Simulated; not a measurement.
Crystal: ThTe.

```
Th Te
1.0
     3.84247   -0.01904   -0.02082
    -0.01904    3.83348   -0.00249
    -0.02082   -0.00249    3.83827
Th Te
1 1
Direct
  0.50000 0.50000 0.50000
  0.00000 0.00000 0.00000
```

The cell isn't the ideal one: cell strained at random at fixed volume.

```yaml
Program: an electronic-structure code
Task: relaxation of cell and atoms
Functional: revPBE
Dispersion: D4
Potentials_or_basis: built-in PAW
Cutoff: "420 eV (not typed: the program's choice for these potentials)"
k_mesh: 5 × 5 × 5
Occupations: gaussian, width 0.05 eV
Spin: spin-orbit coupling, no magnetisation
```

At the start: volume 28.27 Å³/atom.

How do energy, volume and symmetry change on relaxing?

It ends after 4 steps and the volume is 27.52 Å³/atom (-2.6 %); space group Pm-3m (No. 221, to 0.05 Å).

Step by step:
| step | energy change (eV) | largest force (eV/Å) | volume (Å³) |
| --- | --- | --- | --- |
| 1 | 0.0000 | 0.0000 | 56.53 |
| 2 | -0.0124 | 0.0000 | 55.20 |
| 3 | -0.0127 | 0.0000 | 55.04 |
| 4 | -0.0125 | 0.0000 | 55.04 |

Final structure:
```
CELL_PARAMETERS angstrom
3.80377 -0.00128 -0.00141
-0.00128 3.80412 -0.00005
-0.00140 -0.00005 3.80395
ATOMIC_POSITIONS crystal
Th 0.50000 0.50000 0.50000
Te 0.00000 0.00000 0.00000
```

Caveat: the plane-wave basis is chosen anew once the cell has moved, so the energies of steps on either side of that aren't comparable; the PAW data sets come from PBE, with cores solved anew for the run's functional, which leaves a small shift of forces and pressure.

The revPBE+D4 cell relaxation with spin-orbit coupling behind this (2 atoms in its input) needed 38 s on 2 threads of Arm Neoverse V2, with a peak memory of 0.66 GiB. Command: `dft run input.yaml --threads 2 --pin off --max-ram 5632MiB --backend cpu --events-out ev --progress --plain --runs-dir out`. The host was shared with other jobs. The program was a development build.
